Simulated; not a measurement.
Free-standing chains of the atoms of RbH, named by their start (strip: triangular double chain, ladder: square double chain); atoms and period are relaxed, and energies count from relaxed bulk RbH (Fm-3m, 27.60 Å³/atom, gap on the mesh 2.92 eV).

Theory: DFT PBE, scalar-relativistic, plane waves, PAW.

Plane waves to 420 eV, a k mesh through Γ of 1×1×12 on the computed 4-atom cell and Gaussian smearing (0.05 eV); collinear spin from starting moments 0.5 0 0 0.5 μB.

Start (ladder chain):

```
CELL_PARAMETERS angstrom
11.90000 0.00000 0.00000
0.00000 9.30000 0.00000
0.00000 0.00000 5.43994
ATOMIC_POSITIONS crystal
Rb 0.38000 0.50000 0.00000
H 0.38000 0.50000 0.50000
H 0.62000 0.50000 0.00000
Rb 0.62000 0.50000 0.50000
```

**Question.** Relax it.

**Answer.** The free energy falls by 4 meV/atom.

```
excess energy (eV per host atom) : 0.227
period (Å)                       : 5.441
gap on the mesh (eV)             : 2.43
size of the moment (μB per cell) : 0.00
```

Relaxed structure:
```yaml
crystal:
  lattice:
    - [11.90000, 0.00000, 0.00000]
    - [0.00000, 9.30000, 0.00000]
    - [0.00000, 0.00000, 5.44110]
  atoms:
    - { symbol: Rb, position: [0.37516, 0.50000, 0.00000] }
    - { symbol: H, position: [0.38968, 0.50000, 0.50000] }
    - { symbol: H, position: [0.61032, 0.50000, 0.00000] }
    - { symbol: Rb, position: [0.62484, 0.50000, 0.50000] }
```

Each run keeps its start's symmetry and one magnetic start, so lower states can exist.

The run took 42 s on 2 threads of Arm Neoverse V1, on a shared host, peak memory 0.72 GiB.